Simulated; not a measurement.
# Does relaxation matter for the field gradients of LiF with Zn replacing Li?

Start: a supercell of LiF (rock salt type, Fm-3m) built from a structure deposited in the COD, with all atoms left at the host's positions.

Space group Fm-3m (No. 225); a = 12.0840 Å.

| site | Wyckoff | site symmetry | x | y | z |
| --- | --- | --- | --- | --- | --- |
| Zn | 4a | m-3m | 0.0000 | 0.0000 | 0.0000 |
| Li2 | 48h | m.m2 | 0.1667 | 0.1667 | 0.0000 |
| Li5 | 32f | .3m | 0.3333 | 0.1667 | 0.1667 |
| Li15 | 24e | 4m.m | 0.5000 | 0.5000 | 0.3333 |
| F28 | 32f | .3m | 0.1667 | 0.1667 | 0.1667 |
| F30 | 24e | 4m.m | 0.5000 | 0.5000 | 0.1667 |
| F32 | 48i | m.m2 | 0.5000 | 0.3333 | 0.3333 |
| F41 | 4b | m-3m | 0.5000 | 0.5000 | 0.5000 |

One atom of each set is listed; the run and its k-mesh use a cell of 54 atoms with edges of 8.54, 8.54, 8.54 Å.

Level of theory: DFT, PBE, plane waves and PAW, scalar-relativistic, 420 eV cutoff, Γ-centred 3×3×3 k-points, Fermi–Dirac smearing 0.01 eV, cell charge +1.

The largest force at the start is 0.66 eV/Å. Relaxing the ions at fixed cell moves them by 0.082 Å at most (atom 3, Li) and 0.041 Å rms.

```json
{"site": "Zn", "moved (Å)": "0.000", "first shell before": "6 F at 2.01 Å", "first shell after": "6 F at 2.03 Å", "V_zz before (10²¹ V/m²)": "0.00", "η before": "–"}
{"site": "Li2", "moved (Å)": "0.082", "first shell before": "6 F at 2.01 Å", "first shell after": "6 F at 1.96–2.07 Å", "V_zz before (10²¹ V/m²)": "-0.056", "η before": "0.78"}
{"site": "Li15", "moved (Å)": "0.037", "first shell before": "6 F at 2.01 Å", "first shell after": "6 F at 1.98–2.04 Å", "V_zz before (10²¹ V/m²)": "0.057", "η before": "0.00"}
{"site": "F28", "moved (Å)": "0.013", "first shell before": "6 Li at 2.01 Å", "first shell after": "6 Li at 2.01–2.02 Å", "V_zz before (10²¹ V/m²)": "0.62", "η before": "0.00"}
{"site": "F30", "moved (Å)": "0.012", "first shell before": "5 Li at 2.01 Å, 1 Zn at 2.01 Å", "first shell after": "1 Zn at 2.03 Å, 5 Li at 2.04–2.07 Å", "V_zz before (10²¹ V/m²)": "4.65", "η before": "0.00"}
{"site": "F32", "moved (Å)": "0.005", "first shell before": "6 Li at 2.01 Å", "first shell after": "6 Li at 1.96–2.02 Å", "V_zz before (10²¹ V/m²)": "0.60", "η before": "0.03"}
```

Task: What are V_zz and η after the relaxation?

Result: 

```tsv
site	V_zz after	η after	change of V_zz
Zn	0.00	–	0.00
Li2	0.049	0.61	–
Li15	0.033	0.00	-0.02
F28	-0.048	0.00	-0.67
F30	4.67	0.00	+0.02
F32	0.28	0.07	–
```

The largest change of V_zz along a kept axis is on F28, from 0.62 to -0.048. V_zz changes sign on F28 (same axis). On F32, Li2 the largest principal value lies along another axis in the second run, so the two V_zz can't be compared directly. Other sites with |V_zz| of 0.02 or less aren't listed.

The defect repeats with the cell of 54 atoms, so it feels its images: sites between two images don't show the values beside a lone defect, and zeros or small values of η there can come from the images' arrangement. A uniform background compensates the cell's charge. The cell keeps the host's lattice, where the PBE pressure is 6 GPa (in a charged cell this depends on the convention for the mean potential).
Before: With these PAW files V_zz is typically within 2 to 3 % of all-electron values, but misses above 10 % occur on Li. The neighbours have not yet relaxed around the defect (largest force 0.66 eV/Å), so a real crystal will differ.
After: The relaxation keeps the site symmetry m-3m of the start, so the impurity can't leave its site; a start off the site could end lower.

Of two timed runs behind this (inputs of 54 atoms), the shorter needed 64 s of wall time and the longer 2 min, on one thread of Arm Neoverse V1. Launch command: `dft run input.yaml --threads 1 --pin off --max-ram 3072MiB --backend cpu --events-out ev --progress --plain --runs-dir out`. The machines were shared, and the program was a development build.
